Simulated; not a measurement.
All cells below were computed with PBE (plane-wave PAW, no spin polarisation, atoms fixed as given).

Problem. Which of them gave these results: no gap, pressure 5.5 GPa, largest force 0.00 eV/Å, largest positive Bader charge +1.43 e?
A.
InHO2 (420 eV, 5×6×8 mesh on the cell that ran, as a rule the primitive one, fermi-dirac 0.1 eV)
```cif
data_structure
_symmetry_space_group_name_H-M 'Pmn2_1'
_symmetry_Int_Tables_number 31
_cell_length_a 3.2392
_cell_length_b 4.5170
_cell_length_c 5.2105
_cell_angle_alpha 90.000
_cell_angle_beta 90.000
_cell_angle_gamma 90.000
_cell_volume 76.24
loop_
_atom_site_label
_atom_site_type_symbol
_atom_site_symmetry_multiplicity
_atom_site_Wyckoff_symbol
_atom_site_fract_x
_atom_site_fract_y
_atom_site_fract_z
_atom_site_occupancy
H1 H 2 a 0.00000 0.78700 0.48000 1
O1 O 2 a 0.00000 0.98200 0.36400 1
O2 O 2 a 0.00000 0.52200 0.63800 1
In1 In 2 a 0.00000 0.73562 0.00000 1
```
B.
BaCuB2O5 (420 eV, 5×5×7 mesh on the cell that ran, as a rule the primitive one, fermi-dirac 0.1 eV)
```cif
data_structure
_symmetry_space_group_name_H-M 'C2'
_symmetry_Int_Tables_number 5
_cell_length_a 6.5462
_cell_length_b 9.2514
_cell_length_c 4.0085
_cell_angle_alpha 90.000
_cell_angle_beta 96.140
_cell_angle_gamma 90.000
_cell_volume 241.36
loop_
_atom_site_label
_atom_site_type_symbol
_atom_site_symmetry_multiplicity
_atom_site_Wyckoff_symbol
_atom_site_fract_x
_atom_site_fract_y
_atom_site_fract_z
_atom_site_occupancy
Ba1 Ba 2 a 0.00000 0.00000 0.00000 1
B1 B 4 c 0.67920 0.80870 0.40000 1
O1 O 2 b 0.50000 0.73800 0.50000 1
O2 O 4 c 0.31320 0.22790 0.24300 1
O3 O 4 c 0.71370 0.95290 0.46500 1
Cu1 Cu 2 b 0.50000 0.08980 0.50000 1
```
C.
LaSe (420 eV, 10×10×10 mesh on the cell that ran, as a rule the primitive one, fermi-dirac 0.0171 eV)
Space group Fm-3m (No. 225). a = 5.969 Å, b = 5.969 Å, c = 5.969 Å, α = 90.00°, β = 90.00°, γ = 90.00°
| atom | site | symmetry | x | y | z |
| --- | --- | --- | --- | --- | --- |
| Se | 4b | m-3m | 0.5000 | 0.0000 | 0.0000 |
| La | 4a | m-3m | 0.0000 | 0.0000 | 0.0000 |

Solution. C. The others gave InHO2: gap 2.37 eV, 13.3 GPa; BaCuB2O5: no gap, 0.4 GPa.

Origins: InHO2, a database entry at a rescaled volume; LaSe, a known structure type with other elements, at an estimated volume; BaCuB2O5, a database entry at a rescaled volume. Caveats for one or more cells: atoms or cell far from equilibrium; many states at the Fermi level without spin polarisation, so a magnetic state may lie lower.

Cost: 3 timed runs behind this (inputs of 2 to 9 atoms) took 16 to 93 s of wall time each, on one thread (processor not recorded). The program was a development build.
